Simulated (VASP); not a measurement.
# Vacuum (Å) for one kind of calculation, face levels against surface energy, atoms not relaxed

VASP 6.6.1, surface energy with PBEsol. Wanted: surface energy, atoms not relaxed within 0.02 J/m²; face levels within 0.04 eV.

Each entry is the loosest tested value from which on all tighter ones lie within half of the tolerance of the tightest run of that material's series.

In 6 of the 6 materials the face levels asks for a tighter value than the surface energy, atoms not relaxed.

| Material | Surface energy, atoms not relaxed: vacuum (Å) | Face levels: vacuum (Å) |
|---|---|---|
| MgS (slab) | ≤ 5 | 12 |
| BAs (slab) | 7 | 9 |
| Ta₂N (slab) | 7 | 9 |
| LiCl (slab) | 7 | 9 |
| Ge (slab) | 7 | 12 |
| Rb (slab) | 9 | 12 |

A ≤ means that even the loosest run tried was enough; a > means that the value before the tightest run was still off, so the need isn't settled.

Run times: 6 timed runs behind this (PBEsol relaxation; inputs of 4 to 22 atoms) needed 9.4 min to 1.8 h of wall time each (median 44 min), on 4 to 8 MPI ranks of various AMD EPYC and Intel Xeon processors. The hosts were shared with other jobs.
